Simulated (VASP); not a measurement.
Crystal: Hf2Ge.

```
CELL_PARAMETERS angstrom
-3.29027 3.29027 2.64647
3.29027 -3.29027 2.64647
3.29027 3.29027 -2.64647
ATOMIC_POSITIONS crystal
Hf 0.65576 0.15576 0.81152
Hf 0.15576 0.34424 0.50000
Hf 0.34424 0.84424 0.18848
Hf 0.84424 0.65576 0.50000
Ge 0.25000 0.25000 0.00000
Ge 0.75000 0.75000 0.00000
```

The cell comes from a database or a generator and needn't be the stable form of this composition.

- Program: VASP 6.6.1
- Task: single point
- Functional: PBE
- Potentials or basis: VASP PAW PBE potentials, release 64 (Hf_pv, Ge_d)
- Cutoff: 520 eV
- k mesh: 7 × 7 × 7
- Occupations: fermi-dirac, width 0.05 eV
- Spin: no spin polarisation

On this cell: pressure 2.4 GPa; largest force 0.007 eV/Å; band gap on the k mesh none (metal or under the smearing width).

The same run follows on a disturbed copy (atoms moved at random, drawn with an rms of 0.05 Å):

```
CELL_PARAMETERS angstrom
-3.29027 3.29027 2.64647
3.29027 -3.29027 2.64647
3.29027 3.29027 -2.64647
ATOMIC_POSITIONS crystal
Hf 0.64813 0.16023 0.81239
Hf 0.15823 0.34638 0.51557
Hf 0.35958 0.85584 0.20297
Hf 0.85452 0.65643 0.50506
Ge 0.23930 0.24111 0.99870
Ge 0.74918 0.75296 0.99585
```

Question: What does the disturbed cell give?

Answer: The energy (extrapolated to zero smearing) moves by +16.0 meV/atom; pressure 2.6 GPa; largest force 0.773 eV/Å; band gap on the k mesh none (metal or under the smearing width).

Forces on the atoms (eV/Å):
```
Hf  -0.081  0.655  0.061
Hf  -0.631 -0.424  0.139
Hf  -0.221 -0.506 -0.271
Hf   0.108 -0.553 -0.127
Ge   0.530  0.342  0.259
Ge   0.295  0.486 -0.061
```

Stress tensor (GPa, compression positive):
```
 3.00  0.25 -0.04
 0.25  2.68 -0.24
-0.04 -0.24  2.19
```

Of two timed runs behind this (PBE single point; inputs of 6 atoms), the shorter needed 1.8 min of wall time and the longer 6.4 min, on one MPI rank of Intel Xeon 6975P-C (Granite Rapids). Launch command: `mpirun -np 1 vasp_std > vasp.out`. The hosts were shared with other jobs, which can slow a run.
